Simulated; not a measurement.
# TiPd (Pm-3m) in the unnamed code: further runs

One crystal, TiPd, is run at these levels: HSE06; tasks: single point, equation of state.

All numbers are computed with the unnamed code; they aren't measurements. Logs are shortened: lines on timing, memory, paths and dates and some standing lists are left out, and cuts for length are marked.

### Step 1. Starting point

The structure is cubic, space group Pm-3m (No. 221). Conventional cell: a = 3.180 Å, b = 3.180 Å, c = 3.180 Å, α = 90.00°, β = 90.00°, γ = 90.00°. Pd (site symmetry m-3m) is surrounded by 8 Ti at 2.75 Å. Around Ti (site symmetry m-3m) lie 8 Pd at 2.75 Å.

### Step 2. Single point, HSE06, 15.11 Å³/atom (volume scaled by 0.94)

File input:

```
crystal:
  lattice:
    - [3.1150838257, 0.0, 0.0]
    - [0.0, 3.1150838257, 0.0]
    - [0.0, 0.0, 3.1150838257]
  atoms:
    - { symbol: Pd, position: [0.0, 0.0, 0.0] }
    - { symbol: Ti, position: [0.5, 0.5, 0.5] }
hamiltonian:
  xc: hse06
  pseudopotentials: { kind: paw }
kpoints:
  mp_grid: { grid: [6, 6, 6] }
scf:
  occupations: { method: fermi_dirac, width: 0.05 }
output:
  forces: true
  stress: true
  eigenvalues: true
```

Potentials or basis: unnamed-code PAW.

The program printed:

```text
Warning: output.stress: scf.convergence.dr2_threshold = 1e-7 eV (the SCF's general default) is looser than the 2e-10 eV advised for a printed stress (1e-10 eV for each atom of the cell: 2). What an SCF threshold leaves in a stress goes as its square root, and in the free energy as the threshold itself, and one threshold admits the most on a small cell: of the crystals measured, under no hybrid functional and no lock of the moments, on runs that ended without the residual-converged pass, on stresses that held no estimate of that error, the worst erred by over 100 MPa in a component at 1e-7 eV an atom and by under 5 at 1e-10. Set scf.convergence.dr2_threshold to 2e-10 eV or tighter. The threshold is an SCF's pass mark: one that does not reach it within its budget of iterations ends unconverged, or closes short of it on a stop that the run arms, and scf.convergence.dr2_threshold's page says what that costs each kind of run
Warning: output.stress: scf.exx.energy_threshold = 1e-6 eV is looser than the 2e-8 eV advised for a stress under a hybrid functional (1e-8 eV for each atom of the cell: 2). Every SCF of the exchange loop can meet its threshold on dr2 while the loop round them stops early: no threshold on dr2 bounds what that leaves in the stress. Set scf.exx.energy_threshold to 2e-8 eV or tighter. The threshold is the loop's pass mark: a loop that does not reach it within its budget of cycles ends unconverged, and scf.exx.energy_threshold's page has the law
GPUs: using 1 of 1 available (devices: 1).
Engine: dft, x86_64-unknown-linux-gnu
Pseudopotentials: kind: paw
Pseudopotential: Pd, paw, valence charge 18, recommended cutoff 420 eV (normal), Pd.paw
Pseudopotential: Ti, paw, valence charge 12, recommended cutoff 420 eV (normal), Ti.paw
Functional definition: HSE06
  parameter a = 0.25
  parameter omega = 0.11/bohr
  exchange = pbe_x - a*pbe_x_sr(omega) + a*exact_x_sr(omega)
  correlation = pbe_c
device memory: the entry about to start is reckoned to put 0.5 GiB on a device that reports 69.0 GiB free (of which the cap on the GPU budget leaves the run 18.0 GiB)
GPU FFT provider: cuFFT
GPU libraries: cuBLAS 13.8.2, cuFFT 12.4.0, cuSOLVER 12.3.4
Crystal: 2 atoms, lattice volume = 30.228 Å³
Basis set: ecut = 420 eV, 619 PW (Γ), exchange–correlation on 48×48×48 points (8 copies of the dense FFT grid, shifted against one another)
Bands: 19, of which v1, the nominal top of the filled ones, is band 15 counted from 1 (14 counted from 0)
Symmetry: 48 space group operations
Space group: Pm-3m (ITA 221), of the structure as read, at distance tolerance 3.1e-5 Å
k-points: 20 of 216
Non-local potential: Pd, projectors of the file, l = 0: 2, l = 1: 2, l = 2: 2, l = 3: 1
Non-local potential: Ti, projectors of the file, l = 0: 3, l = 1: 2, l = 2: 3, l = 3: 1
PAW form: soft (Blöchl's): semilocal exchange-correlation on the pseudo side does not see the compensation charge
PAW frozen core: Pd, regenerated for the run's functional, and the local potential with it (the file was generated under x = pbe(κ = 0.804, μ = 0.2195149727645171), c = pbe(β = 0.06672455060314922))
PAW frozen core: Ti, regenerated for the run's functional, and the local potential with it (the file was generated under x = pbe(κ = 0.804, μ = 0.2195149727645171), c = pbe(β = 0.06672455060314922))
PAW one-centre angular grid: Pd, 590 points (default); XC on 64 Gauss nodes
PAW one-centre angular grid: Ti, 590 points (default); XC on 64 Gauss nodes
Initial density: superposition of atomic densities (neutral atoms: chi_scale 0, normalization atom), corrected by the library's trained network
Initial wavefunctions: pseudopotential atomic-orbital guess
GPU buffer pool allocated for 13824 grid points (all kernels)
GPU transforms: local potential and band sums: pruned to the plane-wave sphere, on 24×24×24
Functional: x = pbe(κ = 0.804, μ = 0.2195149727645171), c = pbe(β = 0.06672455060314922), warm-up for x = pbe(κ = 0.804, μ = 0.2195149727645171) + 0.25 (exact − pbe) at short range (hse, ω = 0.20786987370883472 Å⁻¹), c = pbe(β = 0.06672455060314922); HSE06 as pw.x's `hse` composes it (authors' and Libxc's form: `xc: wpbeh`)
SCF iter   1: F=—  HF=-9473.417062 eV  |F-HF|=—  |Δ(HF+E_count)|=         —  Δρ=5.50e-3  dr2=1.17e-2  ethr=1.77e-3  ⟨swp⟩=5.5  Hψ=1425  notcnv=0
preconditioner: auto → none  [metal: Δε(μ)=0.023 eV  Ē_g=4.883 eV  σ=0.050 eV  W_gap=0.11  n_scr=6 (ndim 8)  ℏωp=25.3 eV  f_vac=0.000  D(μ)=4.30/eV (n_scr^D=80)  sad-step TF]
SCF iter   2: F=—  HF=-9473.416789 eV  |F-HF|=—  |Δ(HF+E_count)|=   2.74e-4  Δρ=3.50e-3  dr2=5.61e-3  ethr=3.89e-5  ⟨swp⟩=2.7  Hψ=747  notcnv=0  defer=1
iter 3 solved again at ethr=7.98e-7 eV; its pass at ethr=1.87e-5 eV (dr2=2.39e-4 eV) is discarded
SCF iter   3: F=—  HF=-9473.416261 eV  |F-HF|=—  |Δ(HF+E_count)|=   5.28e-4  Δρ=9.05e-4  dr2=2.24e-4  ethr=7.98e-7  ⟨swp⟩=2.6  Hψ=1537  notcnv=0
SCF iter   4: F=—  HF=-9473.416198 eV  |F-HF|=—  |Δ(HF+E_count)|=   6.20e-5  Δρ=2.02e-4  dr2=4.71e-6  ethr=7.46e-7  ⟨swp⟩=3.4  Hψ=862  notcnv=0
SCF iter   5: F=—  HF=-9473.416200 eV  |F-HF|=—  |Δ(HF+E_count)|=   1.27e-6  Δρ=3.86e-5  dr2=2.81e-7  ethr=1.57e-8  ⟨swp⟩=3.5  Hψ=938  notcnv=0
[... 36 lines left out ...]
GPU buffer pool allocated for 13824 grid points (all kernels)
GPU transforms: local potential and band sums: pruned to the plane-wave sphere, on 24×24×24
Exchange kernel: α = 0.2500, screened, ω = 0.2079 Å⁻¹, Wigner–Seitz truncation, v(0) = 1043.7278 eV·Å³, q-mesh 6×6×6, nearest image of the exchange supercell L = 18.69 Å, pair-density grid 15×15×15, without the augmentation charges, whose exchange is taken in its separable form by FFT convolution over the k-point mesh (sized by the pseudopotential files, 24×24×24 at the most), smooth part of the exact exchange by density-matrix convolution in up to 2.69 GiB of GPU memory as planned if the GPU has room (build and FFT work areas not counted)
Frozen-core exchange: fock
SCF iter   1: F=—  HF=-9475.165701 eV  |F-HF|=—  |Δ(HF+E_count)|=         —  Δρ=2.61e-4  dr2=1.09e-5  ethr=3.60e-6  ⟨swp⟩=3.1  Hψ=892  notcnv=0
preconditioner: auto → none  [metal: Δε(μ)=0.148 eV  Ē_g=6.031 eV  σ=0.050 eV  W_gap=0.47  n_scr=6 (ndim 8)  ℏωp=25.3 eV  f_vac=0.000  D(μ)=2.74/eV (n_scr^D=32)]
SCF iter   2: F=—  HF=-9475.165722 eV  |F-HF|=—  |Δ(HF+E_count)|=   2.06e-5  Δρ=1.29e-4  dr2=5.10e-6  ethr=1.75e-8  ⟨swp⟩=3.9  Hψ=987  notcnv=0
SCF iter   3: F=—  HF=-9475.165728 eV  |F-HF|=—  |Δ(HF+E_count)|=   6.07e-6  Δρ=1.42e-4  dr2=9.33e-6  ethr=1.19e-8  ⟨swp⟩=4.0  Hψ=965  notcnv=0
SCF iter   4: F=—  HF=-9475.165727 eV  |F-HF|=—  |Δ(HF+E_count)|=   8.51e-7  Δρ=7.21e-5  dr2=5.82e-7  ethr=1.19e-8  ⟨swp⟩=3.5  Hψ=848  notcnv=0
SCF iter   5: F=—  HF=-9475.165727 eV  |F-HF|=—  |Δ(HF+E_count)|=   5.64e-8  Δρ=2.30e-5  dr2=8.39e-8  ethr=1.75e-9  ⟨swp⟩=3.4  Hψ=755  notcnv=0
SCF iter   6: F=-9475.165727 eV  HF=-9475.165727 eV  |F-HF|=2.22e-9  |Δ(HF+E_count)|=   1.52e-8  Δρ=3.88e-6  dr2=2.62e-9  ethr=2.57e-10  ⟨swp⟩=3.6  Hψ=916  notcnv=0
SCF 3 converged in 6 iterations: F = -9475.165727 eV  dr2 = 2.62e-9
  Residual-converged pass: ⟨swp⟩=3.0  Hψ=825  notcnv=0  max |occ|·‖R‖ = 2.4e-6 eV (tolerance 2.4e-6 eV)  dr2=2.66e-9  dr2_onsite=6.39e-10  max |Δocc| = 1.4e-11
hybrid outer 2: dexx = +4.551e-5 eV, tail = 2.86e-7 eV, Δε = 1.73e-2 eV (about 1.17e-3 eV left of the loop's levels)
GPU FFT provider: cuFFT
GPU libraries: cuBLAS 13.8.2, cuFFT 12.4.0, cuSOLVER 12.3.4
GPU buffer pool allocated for 13824 grid points (all kernels)
GPU transforms: local potential and band sums: pruned to the plane-wave sphere, on 24×24×24
Exchange kernel: α = 0.2500, screened, ω = 0.2079 Å⁻¹, Wigner–Seitz truncation, v(0) = 1043.7278 eV·Å³, q-mesh 6×6×6, nearest image of the exchange supercell L = 18.69 Å, pair-density grid 15×15×15, without the augmentation charges, whose exchange is taken in its separable form by FFT convolution over the k-point mesh (sized by the pseudopotential files, 24×24×24 at the most), smooth part of the exact exchange by density-matrix convolution in up to 2.69 GiB of GPU memory as planned if the GPU has room (build and FFT work areas not counted)
Frozen-core exchange: fock
SCF iter   1: F=—  HF=-9475.165724 eV  |F-HF|=—  |Δ(HF+E_count)|=         —  Δρ=1.01e-5  dr2=2.86e-8  ethr=3.12e-9  ⟨swp⟩=3.5  Hψ=889  notcnv=0
preconditioner: auto → none  [metal: Δε(μ)=0.139 eV  Ē_g=6.031 eV  σ=0.050 eV  W_gap=0.46  n_scr=6 (ndim 8)  ℏωp=25.3 eV  f_vac=0.000  D(μ)=2.78/eV (n_scr^D=32)]
SCF iter   2: F=—  HF=-9475.165724 eV  |F-HF|=—  |Δ(HF+E_count)|=   2.48e-8  Δρ=1.22e-5  dr2=4.34e-8  ethr=7.39e-11  ⟨swp⟩=4.0  Hψ=942  notcnv=0
SCF iter   3: F=-9475.165724 eV  HF=-9475.165724 eV  |F-HF|=5.40e-9  |Δ(HF+E_count)|=  6.64e-10  Δρ=6.77e-6  dr2=8.43e-9  ethr=7.39e-11  ⟨swp⟩=3.9  Hψ=869  notcnv=0
SCF 4 converged in 3 iterations: F = -9475.165724 eV  dr2 = 8.43e-9
  Residual-converged pass: ⟨swp⟩=2.6  Hψ=696  notcnv=0  max |occ|·‖R‖ = 2.4e-6 eV (tolerance 2.4e-6 eV)  dr2=8.47e-9  dr2_onsite=1.05e-9  max |Δocc| = 3.6e-12
hybrid outer 3: dexx = +3.737e-8 eV, tail = 2.92e-8 eV, Δε = 3.91e-4 eV (about 2.96e-4 eV left of the loop's levels), ΔF = 8.94e-30 eV/Å (tail inf)
at 1 of the mixer's solves, all of them in the SCFs whose states led to this one, it left a direction of its history that read negative out of its fit and stepped the other way along it
hybrid SCF converged: 3 outer / 24 inner (+6 warm-up), last move |dexx| = 3.74e-8 eV, tail = 2.92e-8 eV
Stability not checked: this state was not tested for a lower state beside it, because the functional holds exact exchange (a hybrid, or Hartree-Fock), whose exchange loop this test does not read (fock_operator; see scf.lower_state_search)
Free energy (F): -9475.165724 eV
Frozen-core exchange: fock
Harris-Foulkes:  -9475.165724 eV  (|F-HF|=5.40e-9)
Internal energy: -9475.142961 eV  (E = F + TS)
E sigma→0 (E₀):  -9475.154343 eV
Entropy (-TS):   -0.022763 eV (-11.382 meV/atom)
Fermi energy:    18.402428 eV
--- Per-component energies (eV) ---
  E_band       = -365.435767
  E_kinetic    = 789.654001
  E_local      = -2627.020331  (includes V_loc(G=0)·N_el)
  E_nonlocal   = 219.732843
  E_hartree    = 1079.490978
  E_xc         = -215.822075
  E_vxc        = -268.157470  (∫ρ·V_xc dr)
  E_exx        = -110.071410  (= α·E_x^exact, valence–valence)
  E_paw        = -4740.627237  (= ΣΔE_a)
  E_vpaw       = -418.481715  (= ΣTr[D̂ρ^β])
  E_aug_tail   = 0.000331  (compensation charges beyond the density's cutoff)
  E_ewald      = -3869.752185
  E_core_change = -0.727877  (= ΣΔE_core)
  E_smearing   = -0.022763  (= −TS)
  E_closure    = 0.000001  (closes the sum)
  Σ components = -9475.165724   (vs F -9475.165724, Δ=0.00e0)
--- Forces (eV/Å), atoms counted from 1 ---
  atom   1  Pd     0.00000000     0.00000000    -0.00000000
  atom   2  Ti     0.00000000     0.00000000     0.00000000
  max |Σ_I F_I| component: 2.16e-29 eV/Å
--- Stress (GPa, compression-positive) ---
        7.021195      -0.000000       0.000000
        0.000000       7.021195       0.000000
        0.000000       0.000000       7.021195
  P = ⅓ Tr σ = 7.0212 GPa (70.212 kbar)
--- Band table (eV; the first three rows and the last of 20) ---
  k-point 0: bands = ["-71.7343", "-44.2459", "-36.0683", "-36.0683", "-36.0683", "-18.7443", "-18.7443", "-18.7443", "9.4752", "11.6617", "11.6617", "14.2444", "14.2444", "14.2444", "19.3139", "19.3139", "21.1074", "21.1074", "21.1074"]
  k-point 1: bands = ["-71.7333", "-44.2418", "-36.0826", "-36.0667", "-36.0667", "-18.8029", "-18.7421", "-18.7421", "10.0583", "11.8711", "12.0040", "14.1434", "14.1434", "14.3557", "18.9303", "19.3701", "20.3615", "20.3615", "20.9209"]
  k-point 2: bands = ["-71.7314", "-44.2336", "-36.1110", "-36.0636", "-36.0636", "-18.9187", "-18.7377", "-18.7377", "11.4416", "12.3636", "12.9360", "13.9543", "13.9543", "14.5953", "18.0815", "18.8172", "19.2802", "19.2802", "20.5316"]
  k-point 19: bands = ["-71.7230", "-44.1874", "-36.1228", "-36.1228", "-36.1228", "-18.9136", "-18.9136", "-18.9136", "12.5871", "12.5871", "12.5871", "15.4962", "15.4962", "15.9212", "15.9212", "15.9212", "21.6947", "21.6947", "26.4141"]
```

It took 16 s on 1 × NVIDIA H100 80GB HBM3 with 2 threads of AMD EPYC 7R13 (Zen 3), shared host; peak memory 2 GiB.

Results:

- Free energy: -9475.1657 eV
- Pressure: 7.0 GPa
- Band gap on the k mesh: none (metal or under the smearing width)

Caveat: the PAW data sets come from PBE, with cores solved anew for the run's functional, which leaves a small shift of forces and pressure; the thresholds are loose for stress.

### Step 3. Single point, HSE06, 15.44 Å³/atom (volume scaled by 0.96)

Changes to input since step 2:

```diff
@@ -2,5 +2,5 @@
   lattice:
-    - [3.1150838257, 0.0, 0.0]
-    - [0.0, 3.1150838257, 0.0]
-    - [0.0, 0.0, 3.1150838257]
+    - [3.1370217585, 0.0, 0.0]
+    - [0.0, 3.1370217585, 0.0]
+    - [0.0, 0.0, 3.1370217585]
   atoms:
```

Potentials or basis: unnamed-code PAW.

It took 17 s on 1 × NVIDIA H100 80GB HBM3 with 2 threads of AMD EPYC 7R13 (Zen 3), shared host; peak memory 2 GiB.

It converged, with:

```yaml
Free_energy: -9475.1859 eV
Pressure: 3.1 GPa
Band_gap_on_the_k_mesh: none (metal or under the smearing width)
```

Caveat: the PAW data sets come from PBE, with cores solved anew for the run's functional, which leaves a small shift of forces and pressure; the thresholds are loose for stress.

### Step 4. Single point, HSE06, 15.76 Å³/atom (volume scaled by 0.98)

Changes to input since step 3:

```diff
@@ -2,5 +2,5 @@
   lattice:
-    - [3.1370217585, 0.0, 0.0]
-    - [0.0, 3.1370217585, 0.0]
-    - [0.0, 0.0, 3.1370217585]
+    - [3.158657075, 0.0, 0.0]
+    - [0.0, 3.158657075, 0.0]
+    - [0.0, 0.0, 3.158657075]
   atoms:
@@ -19 +19,5 @@
   eigenvalues: true
+  write_density: true
+  write_potential: true
+  elf: true
+  volumetric_format: npy
```

Wall time 23 s (1 × NVIDIA H100 80GB HBM3 with 2 threads of AMD EPYC 7R13 (Zen 3), shared host); peak memory 2.1 GiB.

Results (log left out):

```yaml
Free_energy: -9475.1911 eV
Pressure: -0.4 GPa
Band_gap_on_the_k_mesh: none (metal or under the smearing width)
```

Caveat: the PAW data sets come from PBE, with cores solved anew for the run's functional, which leaves a small shift of forces and pressure; the thresholds are loose for stress.

### Step 5. Single point, HSE06, 16.08 Å³/atom

File input:

```
crystal:
  lattice:
    - [3.18, 0.0, 0.0]
    - [0.0, 3.18, 0.0]
    - [0.0, 0.0, 3.18]
  atoms:
    - { symbol: Pd, position: [0.0, 0.0, 0.0] }
    - { symbol: Ti, position: [0.5, 0.5, 0.5] }
hamiltonian:
  xc: hse06
  pseudopotentials: { kind: paw }
kpoints:
  mp_grid: { grid: [6, 6, 6] }
scf:
  occupations: { method: fermi_dirac, width: 0.05 }
output:
  forces: true
  stress: true
  eigenvalues: true
```

Run time: 28 s. Hardware: 1 × NVIDIA H100 80GB HBM3 with 2 threads of AMD EPYC 7R13 (Zen 3), shared host; peak memory 2.1 GiB.

Results (log left out):

```
Free energy            : -9475.1834 eV
Pressure               : -3.4 GPa
Band gap on the k mesh : none (metal or under the smearing width)
```

Caveat: the PAW data sets come from PBE, with cores solved anew for the run's functional, which leaves a small shift of forces and pressure; the thresholds are loose for stress.

### Step 6. Single point, HSE06, 16.40 Å³/atom (volume scaled by 1.02)

Changes to input since step 5:

```diff
@@ -2,5 +2,5 @@
   lattice:
-    - [3.18, 0.0, 0.0]
-    - [0.0, 3.18, 0.0]
-    - [0.0, 0.0, 3.18]
+    - [3.2010602164, 0.0, 0.0]
+    - [0.0, 3.2010602164, 0.0]
+    - [0.0, 0.0, 3.2010602164]
   atoms:
@@ -19 +19,5 @@
   eigenvalues: true
+  write_density: true
+  write_potential: true
+  elf: true
+  volumetric_format: npy
```

Potentials or basis: unnamed-code PAW.

Wall time 29 s (1 × NVIDIA H100 80GB HBM3 with 2 threads of AMD EPYC 7R13 (Zen 3), shared host); peak memory 2.1 GiB.

The run converged. Its results:

| Quantity | Value |
| --- | --- |
| Free energy | -9475.1645 eV |
| Pressure | -6.1 GPa |
| Band gap on the k mesh | none (metal or under the smearing width) |

Caveat: the PAW data sets come from PBE, with cores solved anew for the run's functional, which leaves a small shift of forces and pressure; the thresholds are loose for stress.

### Step 7. Single point, HSE06, 16.72 Å³/atom (volume scaled by 1.04)

File input:

```
crystal:
  lattice:
    - [3.2218469041, 0.0, 0.0]
    - [0.0, 3.2218469041, 0.0]
    - [0.0, 0.0, 3.2218469041]
  atoms:
    - { symbol: Pd, position: [0.0, 0.0, 0.0] }
    - { symbol: Ti, position: [0.5, 0.5, 0.5] }
hamiltonian:
  xc: hse06
  pseudopotentials: { kind: paw }
kpoints:
  mp_grid: { grid: [6, 6, 6] }
scf:
  occupations: { method: fermi_dirac, width: 0.05 }
output:
  forces: true
  stress: true
  eigenvalues: true
```

Run time: 30 s. Hardware: 1 × NVIDIA H100 80GB HBM3 with 2 threads of AMD EPYC 7R13 (Zen 3), shared host; peak memory 2.1 GiB.

It converged, with:

```
Free energy            : -9475.1352 eV
Pressure               : -8.5 GPa
Band gap on the k mesh : none (metal or under the smearing width)
```

Caveat: the PAW data sets come from PBE, with cores solved anew for the run's functional, which leaves a small shift of forces and pressure; the thresholds are loose for stress.

### Step 8. Single point, HSE06, 17.04 Å³/atom (volume scaled by 1.06)

Changes to input since step 7:

```diff
@@ -2,5 +2,5 @@
   lattice:
-    - [3.2218469041, 0.0, 0.0]
-    - [0.0, 3.2218469041, 0.0]
-    - [0.0, 0.0, 3.2218469041]
+    - [3.2423687753, 0.0, 0.0]
+    - [0.0, 3.2423687753, 0.0]
+    - [0.0, 0.0, 3.2423687753]
   atoms:
```

Run time: 23 s. Hardware: 1 × NVIDIA H100 80GB HBM3 with 2 threads of AMD EPYC 7R13 (Zen 3), shared host; peak memory 2.1 GiB.

It converged, with:

```
Free energy            : -9475.0965 eV
Pressure               : -10.7 GPa
Band gap on the k mesh : none (metal or under the smearing width)
```

Caveat: the PAW data sets come from PBE, with cores solved anew for the run's functional, which leaves a small shift of forces and pressure; the thresholds are loose for stress.

### Step 9. Equation of state, HSE06

Potentials or basis: unnamed-code PAW.

No new run: the results of the series are fitted here.

Results:

* Equilibrium volume: 15.72 Å³/atom
* Bulk modulus: 160 GPa
* Pressure derivative of the bulk modulus: 4.8 (rough: it moves with the points fitted)

Energy against volume, from the lowest point:
```tsv
volume (Å³/atom)	energy (meV/atom)
15.114	12.70
15.436	2.60
15.757	0.00
16.079	3.87
16.400	13.30
16.722	27.98
17.043	47.30
```

Caveat: the PAW data sets were made with another functional, which shifts forces and pressure a little.
